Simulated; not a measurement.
MgSe under changes of volume

One of the cells (20.246 Å³/atom); the others are scaled copies at fixed shape and fractional positions:

```xyz
2
Lattice="0.0000 2.7255 2.7255 2.7255 0.0000 2.7255 2.7255 2.7255 0.0000" Properties=species:S:1:pos:R:3 pbc="T T T"
Se    2.7255    2.7255    2.7255
Mg    0.0000    0.0000    0.0000
```

```yaml
Program: an electronic-structure code
Functional: PBEsol
Potentials_or_basis: all-electron LAPW, scalar-relativistic
Cutoff: 192 eV (chosen from the basis error)
Basis_error_allowed: 0.001 eV/atom
k_mesh: 8 × 8 × 8
Occupations: fermi-dirac, width 0.05 eV
Spin: no spin polarisation
```

```csv
volume (Å³/atom),energy over the lowest point (meV/atom),pressure (GPa),gap on the mesh (eV)
19.031,15.89,4.5,1.87
19.436,?,?,?
19.841,1.54,1.3,1.81
20.246,0.00,-0.1,1.77
20.651,1.71,-1.3,1.74
21.056,6.39,-2.4,1.71
21.461,13.72,-3.4,1.68
```

Question: What does the run at 19.436 Å³/atom give?

Answer: Energy over the lowest point 6.70 meV/atom; pressure 2.8 GPa; gap on the mesh 1.84 eV.

Worked out: A Birch-Murnaghan fit of order 3 (a polynomial in V^(-2/3)) to the other rows has its minimum at 20.23 Å³/atom with B0 = V·E''(V) = 65 GPa and B' = 4.1. It gives 6.71 meV/atom at 19.436 Å³/atom, against the run's 6.70, and -dE/dV = 2.8 GPa, against 2.8. A straight line through the other rows of the gap, of slope -1.6 eV per unit of ln V, gives 1.84 eV, against the run's 1.84.

Energies are extrapolated to zero smearing.

A mesh can miss the band edges. Spin-orbit coupling on Se is left out.

Timing: 7 timed runs behind this (PBEsol single point; inputs of 2 atoms) took 1.4 to 1.6 s of wall time each (median 1.5 s), on one thread of AMD EPYC 9R45 (Zen 5). Launch command: `dft run input.yaml --threads 1 --pin off --max-ram 3072MiB --backend cpu --events-out ev --progress --plain --runs-dir out`. The hosts were shared, and the program was a development build.
